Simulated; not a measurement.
# What is wrong with this input? (RbBiS2)

The input below was meant for crystalline RbBiS2, with PBE, plane waves and PAW.

```yaml
crystal:
  lattice:
    - [2.0777462497, 1.1995873565, 7.7138507883]
    - [-2.0777462497, 1.1995873565, 7.7138507883]
    - [0.0, -2.3991747131, 7.7138507883]
  atoms:
    - { symbol: Rb, position: [0.5, 0.5, 0.5] }
    - { symbol: Bi, position: [0.0, 0.0, 0.0] }
    - { symbol: S, position: [0.73384964, 0.73384964, 0.73384964] }
    - { symbol: S, position: [0.26615036, 0.26615036, 0.26615036] }
basis:
  ecutwfc: 420
kpoints:
  mp_grid: { grid: [9, 9, 9] }
hamiltonian:
  xc: pbe
  functional: pbe
scf:
  occupations: { method: gaussian, width: 0.02 }
output:
  forces: true
  stress: true
  eigenvalues: true
```

The program printed:

```text
Error: YAML parse error: error: line 17 column 3: unknown field `functional`, expected one of xc, dispersion, noncollinear_xc, pseudopotentials, hubbard, deformation_potential_offset, integrals
  --> <input>:17:3
   |
15 | hamiltonian:
16 |   xc: pbe
17 |   functional: pbe
   |   ^ unknown field `functional`, expected one of xc, dispersion, noncollinear_xc, pseudopotentials, hubbard, deformation_potential_offset, integrals
18 | scf:
19 |   occupations: { method: gaussian, width: 0.02 }
   |
```

Task: Name the fault and the cure.

Result: The fault is a key that the program doesn't know. The parser takes only the keys that it knows. The cure is the key removed, its setting being given under the right name.

Fix:

```diff
 hamiltonian:
-  functional: pbe
```

Result of the mended run: a pressure of 1.01 GPa, a largest force of 0.092 eV/Å, a gap on the mesh of 1.39 eV.